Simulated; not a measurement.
HgTe:

```xyz
2
Lattice="0.0000 3.1800 3.1800 3.1800 0.0000 3.1800 3.1800 3.1800 0.0000" Properties=species:S:1:pos:R:3 pbc="T T T"
Hg    0.0000    0.0000    0.0000
Te    3.1800    3.1800    3.1800
```

Measurements of this composition are mostly on another form, of space group No. 216.

```yaml
Program: an electronic-structure code
Task: relaxation of cell and atoms
Functional: LDA
Potentials_or_basis: built-in PAW
Cutoff: "420 eV (not typed: the program's choice for these potentials)"
k_mesh: 7 × 7 × 7
Occupations: fermi-dirac, width 0.05 eV
Spin: no spin polarisation
```

At the start: volume 32.16 Å³/atom.

Question: Where does the relaxation end?

Answer: It ends after 6 steps and the volume is 26.21 Å³/atom (-18.5 %); space group Fm-3m (No. 225, to 0.05 Å).

The path:
```csv
step,energy change (eV),largest force (eV/Å),volume (Å³)
1,0.0000,0.0000,64.31
2,-0.3343,0.0000,55.36
3,-0.3532,0.0000,50.67
4,-0.3653,0.0000,52.62
5,-0.3656,0.0000,52.41
6,-0.3634,0.0000,52.41
```

Final structure:
```
Hg Te
1.0
     0.00000    2.97032    2.97032
     2.97032    0.00000    2.97032
     2.97032    2.97032    0.00000
Hg Te
1 1
Direct
  0.00000 0.00000 0.00000
  0.50000 0.50000 0.50000
```

Caveat: the volume moved by over 15 %; the plane-wave basis is chosen anew once the cell has moved, so the energies of steps on either side of that aren't comparable; the volume moved by -19 % from the deposited cell, more than functionals usually miss; the PAW data sets come from PBE, with cores solved anew for the run's functional, which leaves a small shift of forces and pressure.

Cost: the LDA cell relaxation behind this (2 atoms in its input) took 6.2 s of wall time on 2 threads of Arm Neoverse V1, with a peak memory of 0.34 GiB. The command was `dft run input.yaml --threads 2 --pin off --max-ram 5632MiB --backend cpu --events-out ev --progress --plain --runs-dir out`. The host was shared, so the time is rough. The program was a development build.
